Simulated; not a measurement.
MnIr, 2 atoms in the cell. Symmetry: P4/mmm, No. 123, tetragonal system. Conventional cell: a = 2.726 Å, b = 2.726 Å, c = 3.643 Å, α = 90.00°, β = 90.00°, γ = 90.00°. Ir (site symmetry 4/mmm) has 8 Mn at 2.65 Å and 4 Ir at 2.73 Å as nearest neighbours. Mn (site symmetry 4/mmm) has 8 Ir at 2.65 Å and 4 Mn at 2.73 Å as nearest neighbours. 

| Item | Value |
| --- | --- |
| Program | unnamed code |
| Task | single point |
| Functional | PBEsol |
| Potentials or basis | built-in PAW |
| Cutoff | 420 eV (not typed: the program's choice for these potentials) |
| k mesh | 8 × 8 × 6 |
| Occupations | fermi-dirac, width 0.05 eV |
| Spin | collinear spin, ferromagnetic start |
| Starting moments | [0.9, 6.0] μB |
| Fixed moment | 6.9 μB |

Potentials or basis: built-in PAW.

Run with:

```bash
$ dft run input.yaml --threads 2 --pin off --max-ram 5632MiB --backend cpu --events-out ev --progress --plain --runs-dir out
```

Hardware: 2 threads of Arm Neoverse V2, with other jobs on the host.

Question: Estimate the wall time of this run.

Answer: It took 3.3 s on 2 threads of Arm Neoverse V2 (shared host), peak memory 0.33 GiB. Counts: scf iterations 9, plane waves 537, k points 60, bands 24.
